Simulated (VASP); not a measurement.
Crystal: TiSi.

```xyz
8
Lattice="3.6180 0.0000 0.0000 0.0000 6.4920 0.0000 0.0000 0.0000 4.9730" Properties=species:S:1:pos:R:3 pbc="T T T"
Ti    0.0000    3.2460    0.0000
Ti    1.8090    3.2460    2.4865
Ti    1.8090    0.0000    2.4865
Ti    0.0000    0.0000    0.0000
Si    0.0000    4.9729    3.1081
Si    0.0000    1.5191    3.1081
Si    1.8090    1.8697    0.3879
Si    1.8090    4.6223    0.3879
```

| Quantity | Value |
| --- | --- |
| Program | VASP 6.6.1 |
| Task | relaxation of cell and atoms |
| Functional | PBE |
| Potentials or basis | VASP PAW PBE potentials, release 64 (Ti_sv, Si) |
| Cutoff | 520 eV |
| k mesh | 8 × 6 × 6 |
| Occupations | gaussian, width 0.1 eV |
| Spin | no spin polarisation |

At the start: pressure 17.5 GPa; volume 14.60 Å³/atom.

Problem. Where does the relaxation end?

Solution. Over 28 steps the energy falls by 427.3 meV/atom and the volume is 14.62 Å³/atom (+0.1 %); space group Cmmm (No. 65, to 0.05 Å).

The path:
| step | energy change (eV) | largest force (eV/Å) | pressure (GPa) | volume (Å³) |
| --- | --- | --- | --- | --- |
| 1 | 0.0000 | 3.4941 | 17.49 | 116.81 |
| 2 | -1.2494 | 0.5073 | -13.94 | 145.52 |
| 3 | -1.7128 | 1.2457 | -6.31 | 134.37 |
| 4 | -2.4865 | 0.6164 | -3.72 | 127.88 |
| 5 | -2.8340 | 1.1092 | 0.18 | 121.90 |
| 6 | -2.8502 | 1.3221 | 1.64 | 120.13 |
| 7 | -3.1807 | 0.8562 | -0.93 | 119.58 |
| 8 | -3.2302 | 0.5725 | -1.95 | 118.93 |
| 9 | -3.2343 | 0.6247 | -1.74 | 119.12 |
| 10 | -3.3315 | 0.3505 | 1.92 | 115.56 |
| 11 | -3.3317 | 0.3520 | 2.16 | 115.35 |
| 12 | -3.3777 | 0.3442 | -0.70 | 117.69 |
| 13 | -3.3778 | 0.3418 | -0.64 | 117.61 |
| 14 | -3.3984 | 0.1711 | 0.04 | 117.06 |
| 15 | -3.4015 | 0.1561 | 0.44 | 116.75 |
| 16 | -3.4109 | 0.1178 | -0.45 | 117.46 |
| 17 | -3.4116 | 0.1298 | -0.79 | 117.74 |
| 18 | -3.4164 | 0.0816 | 0.23 | 116.77 |
| 19 | -3.4165 | 0.0856 | 0.18 | 116.84 |
| 20 | -3.4178 | 0.0409 | 0.00 | 116.96 |
| 21 | -3.4179 | 0.0307 | -0.09 | 117.01 |
| 22 | -3.4179 | 0.0309 | -0.09 | 117.00 |
| 23 | -3.4182 | 0.0223 | 0.08 | 116.86 |
| 24 | -3.4182 | 0.0222 | 0.11 | 116.82 |
| 25 | -3.4184 | 0.0147 | -0.03 | 116.98 |
| 26 | -3.4184 | 0.0144 | -0.04 | 116.97 |
| 27 | -3.4184 | 0.0144 | -0.04 | 116.96 |
| 28 | -3.4184 | 0.0084 | -0.01 | 116.93 |

Final structure:
```xyz
8
Lattice="3.6249 0.0000 0.0000 0.0000 7.6169 0.0000 0.0000 0.0000 4.2349" Properties=species:S:1:pos:R:3 pbc="T T T"
Ti    0.0000    3.8084    0.2126
Ti    1.8124    3.8084    2.3309
Ti    1.8124    0.0000    2.3324
Ti    0.0000    0.0000    0.2147
Si    0.0000    5.7120    2.3320
Si    0.0000    1.9048    2.3320
Si    1.8124    1.9047    0.2174
Si    1.8124    5.7122    0.2174
```

The PBE cell relaxation behind this (8 atoms in its input) took 13 min of wall time on 8 MPI ranks of Intel Xeon Platinum 8559C (Emerald Rapids). The command was `mpirun -np 8 vasp_std > vasp.out`. The host was shared with other jobs, which can slow a run.
